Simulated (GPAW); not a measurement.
The system is C.

```
C
1.0
     2.52210    0.00000    0.00000
    -1.26105    2.18420    0.00000
     0.00000    0.00000    8.23710
C
8
Direct
  0.66667 0.33333 0.84375
  0.33333 0.66667 0.34375
  0.33333 0.66667 0.15625
  0.66667 0.33333 0.65625
  0.00000 0.00000 0.90625
  0.00000 0.00000 0.40625
  0.00000 0.00000 0.09375
  0.00000 0.00000 0.59375
```

This is a hexagonal form of diamond, not graphite.

| Quantity | Value |
| --- | --- |
| Program | GPAW 26.7.0 |
| Task | relaxation of cell and atoms |
| Functional | PBE |
| Dispersion | D3(BJ) |
| Potentials or basis | GPAW PAW data sets (gpaw-data 1.2.1) |
| Cutoff | 800 eV |
| Basis | pw |
| k mesh | 7 × 7 × 2 |
| Occupations | fermi-dirac, width 0.05 eV |
| Spin | no spin polarisation |

At the start: pressure -3.5 GPa; volume 5.67 Å³/atom.

Question: Where does the relaxation end?

Answer: Over 7 steps the energy falls by 2.7 meV/atom and the volume is 5.62 Å³/atom (-0.8 %); space group P6_3/mmc (No. 194, to 0.05 Å).

The path:
```tsv
step	energy change (eV)	largest force (eV/Å)	pressure (GPa)	volume (Å³)
1	0.0000	0.3263	-3.48	45.38
2	-0.0098	0.0891	-3.23	45.35
3	-0.0131	0.0504	-2.76	45.30
4	-0.0156	0.1138	-2.11	45.23
5	-0.0195	0.1375	-0.70	45.08
6	-0.0210	0.0708	0.05	45.00
7	-0.0212	0.0120	0.15	44.99
```

Final structure:
```
C
1.0
     2.50681    0.00000    0.00000
    -1.25340    2.17096    0.00000
     0.00000    0.00000    8.26742
C
8
Direct
  0.66667 0.33333 0.84448
  0.33333 0.66667 0.34448
  0.33333 0.66667 0.15552
  0.66667 0.33333 0.65552
  0.00000 0.00000 0.90706
  0.00000 0.00000 0.40706
  0.00000 0.00000 0.09294
  0.00000 0.00000 0.59294
```

Caveat: the k mesh is coarse; the real-space grid changes only in steps as the cell moves.

The PBE+D3(BJ) cell relaxation behind this (8 atoms in its input) took 50 s of wall time on one thread of AMD EPYC 9R45 (Zen 5). The host was shared with other jobs.
